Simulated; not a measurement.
Starting structure, BCl2 put at a bridge Si-Si site (Si2W, I4/mmm (No. 139), (0 0 1) face):

```
CELL_PARAMETERS angstrom
6.38609 0.00000 0.00000
0.00000 6.38609 0.00000
0.00000 0.00000 26.35635
ATOMIC_POSITIONS crystal
Si 0.50000 0.00000 0.32250
Si 0.50000 0.50000 0.32250
Si 0.00000 0.00000 0.32250
Si 0.00000 0.50000 0.32250
W 0.25000 0.75000 0.37158
W 0.25000 0.25000 0.37158
W 0.75000 0.75000 0.37158
W 0.75000 0.25000 0.37158
Si 0.50000 0.00000 0.42067
Si 0.50000 0.50000 0.42067
Si 0.00000 0.00000 0.42067
Si 0.00000 0.50000 0.42067
Si 0.75000 0.75000 0.46856
Si 0.75000 0.25000 0.46856
Si 0.25000 0.75000 0.46856
Si 0.25000 0.25000 0.46856
W 0.50000 0.50000 0.51750
W 0.50000 0.00000 0.51750
W 0.00000 0.50000 0.51750
W 0.00000 0.00000 0.51750
Si 0.75000 0.75000 0.56601
Si 0.75000 0.25000 0.56601
Si 0.25000 0.75000 0.56601
Si 0.25000 0.25000 0.56601
B 0.25000 0.50000 0.61154
Cl 0.03801 0.60363 0.64455
Cl 0.46199 0.39637 0.64455
```

Method: DFT PBE+D3(BJ), scalar-relativistic, plane waves, PAW. Settings: cutoff 420 eV, Γ-centred mesh 5×5×1 on the computed 27-atom cell, Gaussian smearing of 0.10 eV; no spin polarisation. The cell repeats along c with a dipole correction in the vacuum.

Atoms 1, 2, 3, 4, 5, 6, 7, 8, 9, 10, 11, 12 (counted from 1) are held. The cell is fixed. Force threshold 0.03 eV/Å.

| step | E − E_final (eV) | largest force (eV/Å) |
| --- | --- | --- |
| 1 | 1.673 | 2.699 |
| 2 | 0.785 | 1.295 |
| 3 | 0.385 | 0.442 |
| 4 | 0.179 | 0.673 |
| 5 | 0.039 | 0.461 |
| 6 | 0.005 | 0.143 |
| 7 | 0.000 | 0.014 |
| 8 | 0.000 | 0.014 |

Q: What is the final structure?

A:
```xyz
27
Lattice="6.3861 0.0000 0.0000 0.0000 6.3861 0.0000 0.0000 0.0000 26.3563" Properties=species:S:1:pos:R:3 pbc="T T T"
Si    3.1930    0.0000    8.5000
Si    3.1930    3.1930    8.5000
Si    0.0000    0.0000    8.5000
Si    0.0000    3.1930    8.5000
W     1.5965    4.7896    9.7936
W     1.5965    1.5965    9.7936
W     4.7896    4.7896    9.7936
W     4.7896    1.5965    9.7936
Si    3.1930    0.0000   11.0872
Si    3.1930    3.1930   11.0872
Si    0.0000    0.0000   11.0872
Si    0.0000    3.1930   11.0872
Si    4.7885    4.8273   12.3640
Si    4.7906    1.5588   12.3640
Si    1.5966    4.7875   12.3621
Si    1.5965    1.5986   12.3621
W     3.2191    3.1923   13.5871
W     3.1394    0.0003   13.7017
W    -0.0260    3.1938   13.5871
W     0.0537   -0.0003   13.7017
Si    4.7885    4.8063   14.9142
Si    4.7906    1.5798   14.9142
Si    1.5981    4.6109   15.0369
Si    1.5949    1.7752   15.0369
B     1.5965    3.1930   16.6716
Cl    0.0699    3.2007   17.6369
Cl    3.1232    3.1854   17.6369
```

The end is the local minimum or symmetric point that this start leads to. The slab is only 6.5 Å thick, so the energy isn't converged with thickness.

Spin–orbit coupling is left out, which can shift energies with elements as heavy as these. Spin polarisation was left out, and a magnetic state may lie lower.

Cost: 1 run of about 40 core-minutes, on Arm Neoverse V2 (shared hosts).